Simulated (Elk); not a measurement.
# Ga: largest V_zz as volume scale varies

Results calculated with Elk 11.2.3 patched, not measured. All-electron APW+lo DFT of a crystal at fixed atoms, scaled to volume_scale times the given cell; pressure positive in compression, energy less spherical unpolarised free atoms, largest_vzz the field gradient of largest size among the nuclei.

The cell before it is scaled or strained (space group Cmce, No. 64):
```
Ga
1.0
      2.2553    -3.8224     0.0000
      2.2553     3.8224     0.0000
      0.0000     0.0000     4.5167
Ga
4
Direct
  0.15250 0.84750 0.07850
  0.65250 0.34750 0.42150
  0.84750 0.15250 0.92150
  0.34750 0.65250 0.57850
```

Settings of every row: method all-electron APW+lo; functional PBE; relativity scalar; k mesh 9x9x7; filling fermi-dirac; smearing width 0.0272 eV; radius times cutoff 8; density cutoff 16 1/bohr; wave l max 10; potential l max 7; inner l max 3; radial mesh scale 2; empty states per atom 8; radial step 4; loop limit 120; point nuclei yes; added local orbitals none.

Atom:
```
element  start moment (sign of the seed field)  sphere radius (Å)
     Ga                                      0             1.1166
     Ga                                      0             1.1166
     Ga                                      0             1.1166
     Ga                                      0             1.1166
```

Limits: no gap: field gradients move with the k mesh.

```
row  volume scale  V (Å³/atom)  largest V_zz (1e21 V/m^2)
  1          0.94         18.3                     -5.749
  2          0.96       18.691                     -5.612
  3          0.98       19.079                     -5.476
  4          0.99       19.275                     -5.409
  5             1       19.469                     -5.346
  6          1.01       19.664                     -5.284
  7          1.02       19.859                     -5.224
  8          1.04       20.248                          ?
  9          1.06       20.637                     -5.002
```

Question: what largest V_zz should row 8 give?

Worked fit of largest V_zz. Take t = volume scale − 0.99. The shown rows have t = -0.05, -0.03, -0.01, 0, 0.01, 0.02, 0.03, 0.07. Least squares give largest V_zz = −5.4097 + 6.41 × t − 8.23 × t² 1e21 V/m^2; a straight line predicts inner rows, each left out in turn, worse (root mean square 0.0099 against 0.0017 1e21 V/m^2). The rows lie off it by 0.002, -0.003, -0.001, 0.001, 0.000, 0.001, 0.001, -0.001. The withheld row has t = 0.05, so the fit gives −5.4097 + 6.41 × (0.05) − 8.23 × (0.05)² = -5.110 1e21 V/m^2.

The calculation gave -5.111 1e21 V/m^2. The fit lies 0.001 1e21 V/m^2 (0.13 % of the column's range) above it, one unit of the last digit.

Run times: 9 timed runs behind this (inputs of 4 atoms) needed 4 to 7.4 min of wall time each (median 4.8 min), on one thread of various Arm Neoverse and Intel Xeon processors. Launch command: `OMP_NUM_THREADS=1 elk`. The hosts were shared with other jobs, which can slow a run.
